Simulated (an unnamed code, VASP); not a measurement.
# One calculation of Mn, two programs

```
Mn
1.0
     2.27567    0.00000    0.00000
    -1.13783    1.97078    0.00000
     0.00000    0.00000    4.79576
Mn
2
Direct
  0.66667 0.33333 0.75000
  0.33333 0.66667 0.25000
```

Alike in both runs: task single point; functional PBE; k mesh 24 × 24 × 14; occupations gaussian, width 0.15 eV; no spin polarisation.

|  | VASP | unnamed code |
| --- | --- | --- |
| version | VASP 6.6.1 | unnamed code |
| potentials or method | VASP PAW PBE potentials, release 64 (Mn_pv) | scalar-relativistic, plane waves, PAW |
| plane-wave cutoff (eV) | 520 | 420 |
| valence electrons in the cell | 26 | 30 |

```csv
,VASP,unnamed code,unnamed code less VASP
gap on the k mesh at the Fermi level (eV),none,none,-
pressure (GPa),18.6,18.5,-0.12
largest component of the traceless stress (GPa),56.26,56.32,+0.055
```

A gap of «none» marks a metal or a gap that the smearing closes. The two sets of potentials don't hold the same shells in valence.

Caveats: so large a pressure means that the cell lies far from this level's equilibrium, or that cutoff or potentials fall short (VASP); the run has no spin polarisation. Spin polarisation is off, so any magnetic state and its effect on volume and gap are missing.
